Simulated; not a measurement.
Space group Fd-3m:1 (No. 227). a = 7.745 Å, b = 7.745 Å, c = 7.745 Å, α = 90.00°, β = 90.00°, γ = 90.00°
```tsv
atom	site	symmetry	x	y	z
Sr	8a	-43m	0.5000	0.0000	0.5000
Ir	16d	.-3m	0.1250	0.6250	0.1250
```

Equation of state of this SrIr2 structure (not necessarily the ground state), with shape and atoms relaxed at each volume where symmetry leaves them free. It has no gap at any of these volumes. Computed with DFT PBE, scalar-relativistic, plane waves, PAW.

Cutoff 420 eV; k points 8×8×8 on the computed 6-atom cell (Γ-centred); Gaussian smearing, width 0.10 eV; no spin polarisation.

```tsv
V (Å³/atom)	E − E(largest V) (meV/atom)	P (GPa)
17.038	89.69	25.67
17.618	12.00	17.49
18.199	-38.49	10.62
18.780	-66.13	4.85
19.361	-74.56	0.00
19.942	-66.86	-4.07
20.522	-45.63	-7.49
21.297	0.00	-11.19
```

Task: Fit a third-order Birch–Murnaghan equation to E(V).

Result: V0 = 19.36 Å³/atom, B0 = 148 GPa, B0' = 4.8.

Spin-orbit coupling is left out, which matters for the bands of heavy elements.

Wall time of the runs with 6 atoms in the input, where recorded: PBE single point (7 runs), 6.8 to 10 s each; PBE cell relaxation, 52 s. They ran on one thread (processor not recorded). The times give a sense of scale, and aren't a controlled comparison. The program was a development build.
